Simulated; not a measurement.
BaSi₃Pt at several levels of theory

One geometry, relaxed with PBE, and single points on it; plane waves with PAW potentials, scalar-relativistic unless the row names spin-orbit coupling. No spin polarisation. Meshes are on the primitive cell of 5 atoms. Gaps are the least over mesh and band path; pressure is positive in compression. Smearing is Gaussian, 0.10 eV.

```yaml
crystal:
  lattice:
    - [-2.21993, 2.21993, 5.04278]
    - [2.21993, -2.21993, 5.04278]
    - [2.21993, 2.21993, -5.04278]
  atoms:
    - { symbol: Ba, position: [0.60102, 0.60102, 0.00000] }
    - { symbol: Si, position: [0.99435, 0.99435, 0.00000] }
    - { symbol: Si, position: [0.35715, 0.85715, 0.50000] }
    - { symbol: Si, position: [0.85715, 0.35715, 0.50000] }
    - { symbol: Pt, position: [0.24913, 0.24913, 0.00000] }
```

```
                       level cutoff (eV) k mesh gap (eV) pressure (GPa) rough cost with bands (core-min)
                         PBE          420  12×12×12         0             0.0                                 4
                      r2SCAN          500  12×12×12         0            -0.9                                 6
PBE with spin-orbit coupling          420  12×12×12         0            -0.2                                 7
                         LDA          420  12×12×12         0            -5.4                                 4
```

Spin-orbit coupling is left out except in a row that names it, which matters for the bands of heavy elements.

Hardware used for the timed runs behind this: 2 threads of Arm Neoverse V2. The hosts were shared, and the program was a development build.
